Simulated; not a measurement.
Si (P6_3/mmc), generalised stacking fault

Level of theory: DFT LDA, scalar-relativistic, plane waves, PAW. The runs took a 420 eV cutoff, a Γ-centred 9×5×3 mesh and Gaussian smearing (0.03 eV). No spin polarisation. Energies are free energies at this smearing, counted from the undisturbed cell; pressure is positive in compression.

Zero of the scan (relaxed at this level; this form isn't the usual structure):

```yaml
crystal:
  lattice:
    - [1.90099, -3.29261, 0.00000]
    - [0.00000, 0.00000, -6.28912]
    - [11.40593, 6.58521, 0.00000]
  atoms:
    - { symbol: Si, position: [0.50000, 0.93697, 0.83333] }
    - { symbol: Si, position: [0.00000, 0.93697, 0.08333] }
    - { symbol: Si, position: [0.50000, 0.93697, 0.33333] }
    - { symbol: Si, position: [0.00000, 0.93697, 0.58333] }
    - { symbol: Si, position: [0.00000, 0.43697, 0.91667] }
    - { symbol: Si, position: [0.50000, 0.43697, 0.16667] }
    - { symbol: Si, position: [0.00000, 0.43697, 0.41667] }
    - { symbol: Si, position: [0.50000, 0.43697, 0.66667] }
    - { symbol: Si, position: [0.50000, 0.56303, 0.83333] }
    - { symbol: Si, position: [0.00000, 0.56303, 0.08333] }
    - { symbol: Si, position: [0.50000, 0.56303, 0.33333] }
    - { symbol: Si, position: [0.00000, 0.56303, 0.58333] }
    - { symbol: Si, position: [0.00000, 0.06303, 0.91667] }
    - { symbol: Si, position: [0.50000, 0.06303, 0.16667] }
    - { symbol: Si, position: [0.00000, 0.06303, 0.41667] }
    - { symbol: Si, position: [0.50000, 0.06303, 0.66667] }
```

The cut lies on the cell's a–b face, a (1 0 0) plane (indices in the standard cell, whose axes needn't be the Cartesian ones shown) of area 23.91 Å², between layers 2.20 Å apart. Vector c is tilted by f times 1·a − 1·b (length 7.349 Å) with the atoms' Cartesian places fixed: one unrelaxed fault a cell.

f, γ (mJ/m²) and a bar:
```
   0.0000          0
   0.0833        393 #######
   0.1667       1224 ######################
   0.2500       1665 ##############################
   0.3333       1588 #############################
   0.4167       1579 ############################
   0.5000       1635 #############################
```

By symmetry 0.6667 repeats 0.3333, 0.8333 repeats 0.1667, 0.5833 repeats 0.4167, 0.7500 repeats 0.2500, 0.9167 repeats 0.0833 in energy, with the opposite slope along the path.

Cost: 7 runs of about 3.8 core-minutes in all, on Intel Xeon 6975P-C (Granite Rapids) (shared hosts).